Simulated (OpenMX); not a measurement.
# Nb3Au (Pm-3n) in OpenMX: notebook

One crystal, Nb3Au, is run at these levels: PBE; tasks: band structure, single point, equation of state.

Program: OpenMX 3.8.5. These are calculated values, not measurements. Logs are shortened: lines on timing, memory, paths and dates and some standing lists are left out, and cuts for length are marked.

## Step 1: Starting point

Symmetry: Pm-3n, No. 223, cubic system. Conventional cell: a = 5.215 Å, b = 5.215 Å, c = 5.215 Å, α = 90.00°, β = 90.00°, γ = 90.00°. Au (site symmetry m-3) is surrounded by 12 Nb at 2.92 Å. Nb (site symmetry -4m2) has 2 Nb at 2.61 Å and 4 Au at 2.92 Å as nearest neighbours.

## Step 2: Band structure, PBE

File Nb3Au.dat:

```
System.CurrrentDirectory             ./
System.Name                          Nb3Au
DATA.PATH                            ./DFT_DATA13
level.of.stdout                      1
level.of.fileout                     0
Species.Number                       2
<Definition.of.Atomic.Species
  Au  Au7.0-s3p2d2           Au_PBE13
  Nb  Nb7.0-s3p2d1           Nb_PBE13
Definition.of.Atomic.Species>

Atoms.Number                         8
Atoms.SpeciesAndCoordinates.Unit     FRAC
<Atoms.SpeciesAndCoordinates
    1  Au    0.5000000000    0.5000000000    0.5000000000   8.500  8.500
    2  Au    0.0000000000    0.0000000000    0.0000000000   8.500  8.500
    3  Nb    0.0000000000    0.5000000000    0.2500000000   6.500  6.500
    4  Nb    0.0000000000    0.5000000000    0.7500000000   6.500  6.500
    5  Nb    0.5000000000    0.2500000000    0.0000000000   6.500  6.500
    6  Nb    0.7500000000    0.0000000000    0.5000000000   6.500  6.500
    7  Nb    0.5000000000    0.7500000000    0.0000000000   6.500  6.500
    8  Nb    0.2500000000    0.0000000000    0.5000000000   6.500  6.500
Atoms.SpeciesAndCoordinates>

Atoms.UnitVectors.Unit               Ang
<Atoms.UnitVectors
     5.2150000000    0.0000000000    0.0000000000
     0.0000000000    5.2150000000    0.0000000000
     0.0000000000    0.0000000000    5.2150000000
Atoms.UnitVectors>

scf.XcType                           GGA-PBE
scf.SpinPolarization                 off
scf.ElectronicTemperature            580.226
scf.energycutoff                     400.0
scf.maxIter                          100
scf.EigenvalueSolver                 band
scf.Kgrid                            5 5 5
scf.Mixing.Type                      rmm-diisk
scf.Init.Mixing.Weight               0.05
scf.Min.Mixing.Weight                0.001
scf.Max.Mixing.Weight                0.3
scf.Mixing.History                   25
scf.Mixing.StartPulay                8
scf.criterion                        1.0e-8
scf.stress.tensor                    on
MD.Type                              nomd
Band.dispersion                      on
Band.Nkpath                          6
<Band.kpath
   11   0.000000  0.000000  0.000000    0.000000  0.500000  0.000000  G X
   11   0.000000  0.500000  0.000000    0.500000  0.500000  0.000000  X M
   15   0.500000  0.500000  0.000000    0.000000  0.000000  0.000000  M G
   18   0.000000  0.000000  0.000000    0.500000  0.500000  0.500000  G R
   15   0.500000  0.500000  0.500000    0.000000  0.500000  0.000000  R X
   11   0.500000  0.500000  0.000000    0.500000  0.500000  0.500000  M R
Band.kpath>
```

Potentials or basis: OpenMX 2013 PBE set, Au7.0-s3p2d2, Nb7.0-s3p2d1, grid cutoff 400 Ry.

Launch:

```
$ openmx Nb3Au.dat -nt 1 > Nb3Au.std
```

Nb3Au.out:

```text
Required cutoff energy (Ryd) for 3D-grids = 400.0000
      Used cutoff energy (Ryd) for 3D-grids = 403.3430, 403.3430, 403.3430
  Num. of grids of a-, b-, and c-axes = 63, 63, 63

  Num.Grid1.    63
  Num.Grid2.    63
  Num.Grid3.    63

  Cell_Volume =    957.104692745273 (Bohr^3)
  GridVol     =      0.003827699164 (Bohr^3)
  Cell vectors (bohr) of the grid cell (gtv)
    gtv_a =  0.156427317943,  0.000000000000,  0.000000000000
    gtv_b =  0.000000000000,  0.156427317943,  0.000000000000
    gtv_c =  0.000000000000,  0.000000000000,  0.156427317943
    |gtv_a| =  0.156427317943
    |gtv_b| =  0.156427317943
    |gtv_c| =  0.156427317943

***********************************************************

***********************************************************
                  SCF history at MD= 1
***********************************************************

   SCF=   1  NormRD=  1.000000000000  Uele= -117.576086307265
   SCF=   2  NormRD=  3.330489047414  Uele= -118.144185579028
   SCF=   3  NormRD=  3.262527816991  Uele= -118.176493175199
   SCF=   4  NormRD=  1.923246287976  Uele= -118.983302560724
   SCF=   5  NormRD=  1.241451850762  Uele= -119.760511912732
   SCF=   6  NormRD=  0.804132128275  Uele= -120.528975900206
   SCF=   7  NormRD=  0.520797226852  Uele= -120.927099939775
   SCF=   8  NormRD=  0.343478924309  Uele= -121.170860921938
   SCF=   9  NormRD=  0.037037993641  Uele= -121.536434462920
   SCF=  10  NormRD=  0.029775882829  Uele= -121.536727634896
   SCF=  11  NormRD=  0.004293837043  Uele= -121.521486711220
   SCF=  12  NormRD=  0.001738428072  Uele= -121.522200275123
   SCF=  13  NormRD=  0.004923170917  Uele= -121.522461526601
   SCF=  14  NormRD=  0.000072103443  Uele= -121.522651699302
   SCF=  15  NormRD=  0.000024731099  Uele= -121.522623984126
   SCF=  16  NormRD=  0.000023947821  Uele= -121.522625498012
   SCF=  17  NormRD=  0.000014995602  Uele= -121.522627677514
   SCF=  18  NormRD=  0.000002124152  Uele= -121.522627779288
   SCF=  19  NormRD=  0.000000378339  Uele= -121.522628203158
   SCF=  20  NormRD=  0.000000229176  Uele= -121.522628211325

***********************************************************
        Total energy (Hartree) at MD = 1
***********************************************************

  Uele.       -121.522628211325

  Ukin.        185.380401761591
  UH0.       -8664.883091012385
  UH1.           0.089139149785
  Una.        -239.492918551039
  Unl.          22.990881679955
  Uxc0.        -42.077924988108
  Uxc1.        -42.077924988108
  Ucore.      8217.752169483841
  Uhub.          0.000000000000
  Ucs.           0.000000000000
  Uzs.           0.000000000000
  Uzo.           0.000000000000
  Uef.           0.000000000000
  UvdW           0.000000000000
  Utot.       -562.319267464468

  Note:
[... 19 lines left out ...]
  (see also PRB 72, 045121(2005) for the energy contributions)

  Chemical potential (Hartree)      -0.215803799680

***********************************************************
           Eigenvalues (Hartree) of SCF KS-eq.
***********************************************************

   Chemical Potential (Hatree) =  -0.21580379967995
   Number of States            = 111.99999999999991
   Eigenvalues
              Up-spin           Down-spin

   kloop=0
   k1=  -0.40000 k2=  -0.40000 k3=  -0.40000

    1   -2.34404786813728  -2.34404786813728
    2   -2.34403207741386  -2.34403207741386
    3   -2.34403205863684  -2.34403205863684
    4   -2.34393110381845  -2.34393110381845
    5   -2.34393108568110  -2.34393108568110
    6   -2.34391684271040  -2.34391684271040
[... 57 lines left out ...]
   64   -0.14980663639384  -0.14980663639384
   65   -0.12463743565953  -0.12463743565953
   [... 57 higher levels ...]

   kloop=1
   k1=  -0.40000 k2=  -0.40000 k3=  -0.20000

    1   -2.34417836929170  -2.34417836929170
    2   -2.34411039071065  -2.34411039071065
    3   -2.34407675117467  -2.34407675117467
    4   -2.34402655347024  -2.34402655347024
    5   -2.34397290373363  -2.34397290373363
[... 49 lines left out ...]
  pz          0    0.993202187  0.993202187   1.986404375   0.000000000
   sum over m      2.979606565  2.979606565   5.959213129   0.000000000
  px          1    0.142642901  0.142642901   0.285285802   0.000000000
  py          1    0.142642797  0.142642797   0.285285594   0.000000000
  pz          1    0.142642897  0.142642897   0.285285795   0.000000000
   sum over m      0.427928595  0.427928595   0.855857190   0.000000000
   sum over m+mul  3.407535160  3.407535160   6.815070319   0.000000000
  d3z^2-r^2   0    0.912612604  0.912612604   1.825225207   0.000000000
  dx^2-y^2    0    0.912612694  0.912612694   1.825225387   0.000000000
  dxy         0    0.928057860  0.928057860   1.856115720   0.000000000
  dxz         0    0.928057816  0.928057816   1.856115632   0.000000000
  dyz         0    0.928057779  0.928057779   1.856115557   0.000000000
   sum over m      4.609398752  4.609398752   9.218797504   0.000000000
  d3z^2-r^2   1   -0.002320897 -0.002320897  -0.004641793   0.000000000
  dx^2-y^2    1   -0.002320905 -0.002320905  -0.004641810   0.000000000
  dxy         1   -0.000314758 -0.000314758  -0.000629516   0.000000000
  dxz         1   -0.000314766 -0.000314766  -0.000629533   0.000000000
  dyz         1   -0.000314775 -0.000314775  -0.000629550   0.000000000
   sum over m     -0.005586101 -0.005586101  -0.011172202   0.000000000
   sum over m+mul  4.603812651  4.603812651   9.207625302   0.000000000
[... 163 lines left out ...]
    8   Nb          Up spin      Down spin     Sum           Diff
            multiple
  s           0    1.000357846  1.000357846   2.000715692   0.000000000
   sum over m      1.000357846  1.000357846   2.000715692   0.000000000
  s           1    0.260377292  0.260377292   0.520754583   0.000000000
   sum over m      0.260377292  0.260377292   0.520754583   0.000000000
  s           2    0.011796095  0.011796095   0.023592191   0.000000000
   sum over m      0.011796095  0.011796095   0.023592191   0.000000000
   sum over m+mul  1.272531233  1.272531233   2.545062467   0.000000000
  px          0    0.986831028  0.986831028   1.973662057   0.000000000
  py          0    0.996572594  0.996572594   1.993145188   0.000000000
  pz          0    0.996571254  0.996571254   1.993142508   0.000000000
   sum over m      2.979974876  2.979974876   5.959949752   0.000000000
  px          1    0.064499178  0.064499178   0.128998356   0.000000000
  py          1    0.112728749  0.112728749   0.225457498   0.000000000
  pz          1    0.112739136  0.112739136   0.225478271   0.000000000
   sum over m      0.289967063  0.289967063   0.579934126   0.000000000
   sum over m+mul  3.269941939  3.269941939   6.539883878   0.000000000
  d3z^2-r^2   0    0.371642736  0.371642736   0.743285473   0.000000000
  dx^2-y^2    0    0.442426063  0.442426063   0.884852126   0.000000000
  dxy         0    0.393004962  0.393004962   0.786009923   0.000000000
  dxz         0    0.393004768  0.393004768   0.786009536   0.000000000
  dyz         0    0.372312633  0.372312633   0.744625267   0.000000000
   sum over m      1.972391163  1.972391163   3.944782325   0.000000000
   sum over m+mul  1.972391163  1.972391163   3.944782325   0.000000000

***********************************************************
       xyz-coordinates (Ang) and forces (Hartree/Bohr)
***********************************************************

<coordinates.forces
  8
    1    Au     2.60750   2.60750   2.60750   0.000000000461 -0.000000000177  0.000000000559
    2    Au     0.00000   0.00000   0.00000  -0.000000000451  0.000000000177 -0.000000000559
    3    Nb     0.00000   2.60750   1.30375  -0.000000091750  0.000000061669 -0.000099367711
    4    Nb     0.00000   2.60750   3.91125   0.000000091933 -0.000000061592  0.000099367710
    5    Nb     2.60750   1.30375   0.00000  -0.000000027365 -0.000099469668 -0.000000017166
    6    Nb     3.91125   0.00000   2.60750   0.000099426078 -0.000000012794  0.000000002414
    7    Nb     2.60750   3.91125   0.00000   0.000000027154  0.000099469668  0.000000017406
    8    Nb     1.30375   0.00000   2.60750  -0.000099426058  0.000000012717 -0.000000002654
coordinates.forces>

***********************************************************
       Fractional coordinates of the final structure
***********************************************************

     1     Au     0.50000000000000   0.50000000000000   0.50000000000000
     2     Au     0.00000000000000   0.00000000000000   0.00000000000000
     3     Nb     0.00000000000000   0.50000000000000   0.25000000000000
     4     Nb     0.00000000000000   0.50000000000000   0.75000000000000
     5     Nb     0.50000000000000   0.25000000000000   0.00000000000000
     6     Nb     0.75000000000000   0.00000000000000   0.50000000000000
     7     Nb     0.50000000000000   0.75000000000000   0.00000000000000
     8     Nb     0.25000000000000   0.00000000000000   0.50000000000000
```

It took 5.1 min on 1 thread of Arm Neoverse V1, shared host; peak memory 1.6 GiB.

What came out:

* Free energy: -15301.6211 eV
* Pressure: 6.5 GPa
* Band gap along the path: none (metal or under the smearing width)

Levels at the corners of the path, in eV from the Fermi level:
```csv
point,band 52,band 53,band 54,band 55,band 56,band 57,band 58,band 59
Γ,-1.65,-1.15,-1.15,-1.15,0.05,0.05,0.18,0.18
X,-0.59,-0.52,-0.52,-0.45,-0.45,-0.27,-0.27,0.29
M,-1.30,-1.10,-0.57,0.00,0.00,0.81,0.81,1.06
Γ,-1.65,-1.15,-1.15,-1.15,0.05,0.05,0.18,0.18
R,-1.13,-1.13,-1.13,0.67,0.67,0.67,0.67,0.67
X|M,-0.59,-0.52,-0.52,-0.45,-0.45,-0.27,-0.27,0.29
R,-1.13,-1.13,-1.13,0.67,0.67,0.67,0.67,0.67
```

Caveat: spin-orbit coupling is left out, which moves the levels of the heavy elements; the basis of atomic orbitals isn't converged, which shifts pressures, moduli and gaps.

## Step 3: Single point, PBE, 17.73 Å³/atom

Nb3Au.dat: that of step 2 with these lines changed.

```diff
@@ -45,13 +45,2 @@
 scf.criterion                        1.0e-8
-scf.stress.tensor                    on
 MD.Type                              nomd
-Band.dispersion                      on
-Band.Nkpath                          6
-<Band.kpath
-   11   0.000000  0.000000  0.000000    0.000000  0.500000  0.000000  G X
-   11   0.000000  0.500000  0.000000    0.500000  0.500000  0.000000  X M
-   15   0.500000  0.500000  0.000000    0.000000  0.000000  0.000000  M G
-   18   0.000000  0.000000  0.000000    0.500000  0.500000  0.500000  G R
-   15   0.500000  0.500000  0.500000    0.000000  0.500000  0.000000  R X
-   11   0.500000  0.500000  0.000000    0.500000  0.500000  0.500000  M R
-Band.kpath>
```

Potentials or basis: OpenMX 2013 PBE set, Au7.0-s3p2d2, Nb7.0-s3p2d1, fixed grid of 63 × 63 × 63 points.

Launch:

```
$ openmx Nb3Au.dat -nt 1 > Nb3Au.std
```

It took 4.6 min on 1 thread of Arm Neoverse V1, shared host; peak memory 1.6 GiB.

It converged, with:

```
Free energy            : -15301.6211 eV
Band gap on the k mesh : none (metal or under the smearing width)
```

Caveat: the basis of atomic orbitals isn't converged, which shifts pressures, moduli and gaps.

## Step 4: Single point, PBE, 17.37 Å³/atom (volume scaled by 0.98)

Nb3Au.dat: that of step 3 with these lines changed.

```diff
@@ -26,5 +26,5 @@
 <Atoms.UnitVectors
-     5.2150000000    0.0000000000    0.0000000000
-     0.0000000000    5.2150000000    0.0000000000
-     0.0000000000    0.0000000000    5.2150000000
+     5.1799989454    0.0000000000    0.0000000000
+     0.0000000000    5.1799989454    0.0000000000
+     0.0000000000    0.0000000000    5.1799989454
 Atoms.UnitVectors>
@@ -34,3 +34,2 @@
 scf.ElectronicTemperature            580.226
-scf.energycutoff                     400.0
 scf.maxIter                          100
@@ -46 +45,3 @@
 MD.Type                              nomd
+scf.Ngrid                            63 63 63
+scf.energycutoff                     400.0
```

Launch:

```
$ openmx Nb3Au.dat -nt 1 > Nb3Au.std
```

It took 5.3 min on 1 thread of Arm Neoverse V1, shared host; peak memory 1.7 GiB.

The run converged. Its results:

| Quantity | Value |
| --- | --- |
| Free energy | -15301.4666 eV |
| Band gap on the k mesh | none (metal or under the smearing width) |

Caveat: the basis of atomic orbitals isn't converged, which shifts pressures, moduli and gaps.

## Step 5: Single point, PBE, 18.08 Å³/atom (volume scaled by 1.02)

Nb3Au.dat: that of step 4 with these lines changed.

```diff
@@ -26,5 +26,5 @@
 <Atoms.UnitVectors
-     5.1799989454    0.0000000000    0.0000000000
-     0.0000000000    5.1799989454    0.0000000000
-     0.0000000000    0.0000000000    5.1799989454
+     5.2495374304    0.0000000000    0.0000000000
+     0.0000000000    5.2495374304    0.0000000000
+     0.0000000000    0.0000000000    5.2495374304
 Atoms.UnitVectors>
```

Launch:

```
$ openmx Nb3Au.dat -nt 1 > Nb3Au.std
```

Run time: 4.3 min. Hardware: 1 thread of Arm Neoverse V1, shared host; peak memory 1.6 GiB.

Results (log left out):

```yaml
Free_energy: -15301.6982 eV
Band_gap_on_the_k_mesh: none (metal or under the smearing width)
```

Caveat: the basis of atomic orbitals isn't converged, which shifts pressures, moduli and gaps.

## Step 6: Single point, PBE, 17.02 Å³/atom (volume scaled by 0.96)

Nb3Au.dat: that of step 5 with these lines changed.

```diff
@@ -26,5 +26,5 @@
 <Atoms.UnitVectors
-     5.2495374304    0.0000000000    0.0000000000
-     0.0000000000    5.2495374304    0.0000000000
-     0.0000000000    0.0000000000    5.2495374304
+     5.1445183871    0.0000000000    0.0000000000
+     0.0000000000    5.1445183871    0.0000000000
+     0.0000000000    0.0000000000    5.1445183871
 Atoms.UnitVectors>
```

Potentials or basis: OpenMX 2013 PBE set, Au7.0-s3p2d2, Nb7.0-s3p2d1, fixed grid of 63 × 63 × 63 points.

Launch:

```
$ openmx Nb3Au.dat -nt 1 > Nb3Au.std
```

Wall time 5.4 min (1 thread of Arm Neoverse V1, shared host); peak memory 1.7 GiB.

The run converged. Its results:

| Property | Result |
| --- | --- |
| Free energy | -15301.2259 eV |
| Band gap on the k mesh | none (metal or under the smearing width) |

Caveat: the basis of atomic orbitals isn't converged, which shifts pressures, moduli and gaps.

## Step 7: Single point, PBE, 18.44 Å³/atom (volume scaled by 1.04)

Nb3Au.dat: that of step 6 with these lines changed.

```diff
@@ -26,5 +26,5 @@
 <Atoms.UnitVectors
-     5.1445183871    0.0000000000    0.0000000000
-     0.0000000000    5.1445183871    0.0000000000
-     0.0000000000    0.0000000000    5.1445183871
+     5.2836262909    0.0000000000    0.0000000000
+     0.0000000000    5.2836262909    0.0000000000
+     0.0000000000    0.0000000000    5.2836262909
 Atoms.UnitVectors>
```

Launch:

```
$ openmx Nb3Au.dat -nt 1 > Nb3Au.std
```

It took 4.3 min on 1 thread of Arm Neoverse V1, shared host; peak memory 1.6 GiB.

The run converged. Its results:

```
Free energy            : -15301.7049 eV
Band gap on the k mesh : none (metal or under the smearing width)
```

Caveat: the basis of atomic orbitals isn't converged, which shifts pressures, moduli and gaps.

## Step 8: Single point, PBE, 16.66 Å³/atom (volume scaled by 0.94)

Nb3Au.dat: that of step 7 with these lines changed.

```diff
@@ -26,5 +26,5 @@
 <Atoms.UnitVectors
-     5.2836262909    0.0000000000    0.0000000000
-     0.0000000000    5.2836262909    0.0000000000
-     0.0000000000    0.0000000000    5.2836262909
+     5.1085415570    0.0000000000    0.0000000000
+     0.0000000000    5.1085415570    0.0000000000
+     0.0000000000    0.0000000000    5.1085415570
 Atoms.UnitVectors>
```

Launch:

```
$ openmx Nb3Au.dat -nt 1 > Nb3Au.std
```

It took 5.5 min on 1 thread of Arm Neoverse V1, shared host; peak memory 1.7 GiB.

It converged, with:

```yaml
Free_energy: -15300.8898 eV
Band_gap_on_the_k_mesh: none (metal or under the smearing width)
```

Caveat: the basis of atomic orbitals isn't converged, which shifts pressures, moduli and gaps.

## Step 9: Single point, PBE, 18.79 Å³/atom (volume scaled by 1.06)

Nb3Au.dat: that of step 8 with these lines changed.

```diff
@@ -26,5 +26,5 @@
 <Atoms.UnitVectors
-     5.1085415570    0.0000000000    0.0000000000
-     0.0000000000    5.1085415570    0.0000000000
-     0.0000000000    0.0000000000    5.1085415570
+     5.3172808689    0.0000000000    0.0000000000
+     0.0000000000    5.3172808689    0.0000000000
+     0.0000000000    0.0000000000    5.3172808689
 Atoms.UnitVectors>
```

Potentials or basis: OpenMX 2013 PBE set, Au7.0-s3p2d2, Nb7.0-s3p2d1, fixed grid of 63 × 63 × 63 points.

Launch:

```
$ openmx Nb3Au.dat -nt 1 > Nb3Au.std
```

Wall time 4.3 min (1 thread of Arm Neoverse V1, shared host); peak memory 1.6 GiB.

The run converged. Its results:

```yaml
Free_energy: -15301.6481 eV
Band_gap_on_the_k_mesh: none (metal or under the smearing width)
```

Caveat: the basis of atomic orbitals isn't converged, which shifts pressures, moduli and gaps.

## Step 10: Equation of state, PBE

Potentials or basis: OpenMX 2013 PBE set, Au7.0-s3p2d2, Nb7.0-s3p2d1, fixed grid of 63 × 63 × 63 points.

No new run: the results of the series are fitted here.

What came out:

```yaml
Equilibrium_volume: 18.29 Å³/atom
Bulk_modulus: 192 GPa
Pressure_derivative_of_the_bulk_modulus: 4.2
```

Energy against volume, from the lowest point:
```
volume (Å³/atom)  energy (meV/atom)
          16.665             101.88
          17.019              59.87
          17.374              29.78
          17.729              10.47
          18.083               0.84
          18.438               0.00
          18.792               7.10
```

Caveat: volumes in these bases differ from converged ones by about 1 %, for some elements by several; the basis of atomic orbitals isn't converged, which shifts pressures, moduli and gaps.
